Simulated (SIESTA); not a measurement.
Set up this calculation in SIESTA 5.4.2, as the native input.

```
Task                : relaxation of cell and atoms
Functional          : PBE
Potentials or basis : PseudoDojo 0.4 standard (PBE files)
Basis               : DZ (energy shift 0.002 Ry; radii capped at 9.5 bohr)
Grid cutoff         : 800 Ry
Energy shift        : 0.002 Ry
k mesh              : 7 × 7 × 7
Occupations         : fermi-dirac, width 0.05 eV
Spin                : no spin polarisation
optimiser           : Broyden
force tolerance     : 0.01 eV/Å
```

Crystal: LaSb.

```
La Sb
1.0
     0.00000    3.24500    3.24500
     3.24500    0.00000    3.24500
     3.24500    3.24500    0.00000
La Sb
1 1
Cartesian
  0.0000 0.0000 0.0000
  3.2450 3.2450 3.2450
```

The input as run:

LaSb.fdf

```
SystemName                      LaSb
SystemLabel                     LaSb
NumberOfSpecies                 2
NumberOfAtoms                   2
%block ChemicalSpeciesLabel
  1  57 La
  2  51 Sb
%endblock ChemicalSpeciesLabel

LatticeConstant                 1.0 Ang
%block LatticeVectors
     0.0000000000     3.2450000000     3.2450000000
     3.2450000000     0.0000000000     3.2450000000
     3.2450000000     3.2450000000     0.0000000000
%endblock LatticeVectors
AtomicCoordinatesFormat         Fractional
%block AtomicCoordinatesAndAtomicSpecies
     0.0000000000     0.0000000000     0.0000000000  1  La
     0.5000000000     0.5000000000     0.5000000000  2  Sb
%endblock AtomicCoordinatesAndAtomicSpecies

%block kgrid.MonkhorstPack
    7   0   0  0.0
    0   7   0  0.0
    0   0   7  0.0
%endblock kgrid.MonkhorstPack
XC.Functional                   GGA
XC.Authors                      PBE
PAO.BasisSize                   DZ
PAO.EnergyShift                 0.002 Ry
Mesh.Cutoff                     800 Ry
OccupationFunction              FD
ElectronicTemperature           0.05 eV
MaxSCFIterations                120
SCF.MustConverge                false
SCF.Mixer.Method                Pulay
SCF.Mixer.Weight                0.25
SCF.Mixer.History               8
SCF.DM.Tolerance                5.0e-05
SCF.H.Tolerance                 1.0e-03 eV
WriteForces                     true
Charge.Mulliken                 end
MD.TypeOfRun                    Broyden
MD.Steps                        40
MD.MaxForceTol                  0.01 eV/Ang
MD.MaxDispl                     0.1 Ang
WriteCoorStep                   true
AtomCoorFormatOut               Fractional
MD.VariableCell                 true
MD.MaxStressTol                 0.1 GPa
%block PAO.Basis
  La 4
  n=5 0 1
    4.308
  n=6 0 2
    9.500 0.000
  n=5 1 1
    5.098
  n=5 2 2
    8.933 0.000
%endblock PAO.Basis
```

Potentials or basis: PseudoDojo 0.4 standard (PBE files), DZ (energy shift 0.002 Ry; radii capped at 9.5 bohr).

Run with:

```console
$ siesta < LaSb.fdf > LaSb.out 2>&1
```

It gave:

The relaxed volume is 35.56 Å³/atom. The relaxed cell is a = 4.650 Å, b = 4.650 Å, c = 4.650 Å, α = 60.00°, β = 60.00°, γ = 60.00°. The space group after relaxing (to 0.05 Å) is Fm-3m (No. 225) and the energy gained by relaxing is 8.8 meV/atom. The ionic steps are 4 and the pressure after relaxing is 0.0 GPa. The band gap on the k mesh is none (metal or under the smearing width).

Caveat: the basis has no polarisation orbitals; semicore shells carry a single zeta, which can move pressures by several GPa and volumes by a few percent; the basis of atomic orbitals isn't converged, which shifts pressures, moduli and gaps.

It took 110 s on 1 thread of Arm Neoverse V1, with other jobs on the host, peak memory 0.37 GiB.
